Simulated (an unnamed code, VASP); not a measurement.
# One calculation of GaN, two programs

```
Ga N
1.0
     0.00000    2.25350    2.25350
     2.25350    0.00000    2.25350
     2.25350    2.25350    0.00000
Ga N
1 1
Direct
  0.00000 0.00000 0.00000
  0.79992 0.70008 0.70008
```

Alike in both runs: task single point; functional LDA; k mesh 10 × 10 × 10; occupations gaussian, width 0.05 eV; no spin polarisation.

|  | VASP | unnamed code |
| --- | --- | --- |
| version | VASP 6.6.1 | unnamed code |
| potentials or method | VASP PAW LDA potentials, release 64 (Ga_d, N) | scalar-relativistic, plane waves, PAW |
| plane-wave cutoff (eV) | 520 | 420 |
| valence electrons in the cell | 18 | 18 |

|  | VASP | unnamed code | unnamed code less VASP |
| --- | --- | --- | --- |
| gap on the k mesh at the Fermi level (eV) | 1.48 | 1.47 | -0.015 |
| least direct gap on the mesh (eV) | 1.48 | 1.47 | -0.015 |
| pressure (GPa) | -0.7 | -1.6 | -0.98 |
| largest component of the traceless stress (GPa) | 12.25 | 11.67 | -0.582 |
| rms of the force components (eV/Å) | 1.461 | 1.436 | -0.0253 |

Atom by atom the forces differ by 0.025 eV/Å (rms over components).

Caveats: forces of over 1 eV/Å show positions far from the minimum, so gaps and moduli don't describe the material at rest.

How long it took:

|  | VASP | unnamed code |
| --- | --- | --- |
| wall time | not given | 8.6 s |
| run on | 1 core | 1 thread |
| processor | Intel Xeon 6975P-C (Granite Rapids) | not recorded |
| launch command | `mpirun -np 1 vasp_std > vasp.out` | `dft run input.yaml --threads 1 --pin off --max-ram 1228MiB --backend cpu --events-out ev --progress --plain --runs-dir out` |

Each time is that of a single run on a shared host, so it is rough. A run may also have computed things that aren't shown. The unnamed code was a development build. These times show the scale of the cost.
